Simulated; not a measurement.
# RuN under changes of volume

One of the cells (11.886 Å³/atom); the others are scaled copies at fixed shape and fractional positions:

```
Ru N
1.0
     0.00000    2.28214    2.28214
     2.28214    0.00000    2.28214
     2.28214    2.28214    0.00000
Ru N
1 1
Direct
  0.00000 0.00000 0.00000
  0.25000 0.25000 0.25000
```

The cell comes from a database or a generator and needn't be the stable form of this composition.

| Property | Result |
| --- | --- |
| Program | unnamed code |
| Functional | LDA |
| Potentials or basis | all-electron LAPW, scalar-relativistic |
| Cutoff | 409 eV (chosen from the basis error) |
| Basis error allowed | 0.001 eV/atom |
| k mesh | 10 × 10 × 10 |
| Occupations | fermi-dirac, width 0.05 eV |
| Spin | no spin polarisation |

```csv
volume (Å³/atom),energy over the lowest point (meV/atom),pressure (GPa)
11.173,0.00,0.1
11.410,4.52,-6.1
11.648,?,?
11.886,38.57,-16.5
12.123,66.28,-20.8
12.361,100.05,-24.6
12.599,139.19,-28.0
```

Task: What does the run at 11.648 Å³/atom give?

Result: Energy over the lowest point 17.69 meV/atom; pressure -11.6 GPa.

Worked out: A Birch-Murnaghan fit of order 3 (a polynomial in V^(-2/3)) to the other rows has its minimum at 11.18 Å³/atom with B0 = V·E''(V) = 310 GPa and B' = 4.7. It gives 17.69 meV/atom at 11.648 Å³/atom, against the run's 17.69, and -dE/dV = -11.6 GPa, against -11.6.

Energies are extrapolated to zero smearing.

Cost: 7 timed runs behind this (LDA single point; inputs of 2 atoms) needed 17 to 26 s of wall time each (median 22 s), on one thread of Intel Xeon at 2.7 GHz. Launch command: `dft run input.yaml --threads 1 --pin off --max-ram 3072MiB --backend cpu --events-out ev --progress --plain --runs-dir out`. The hosts were shared, so the times are rough. The program was a development build.
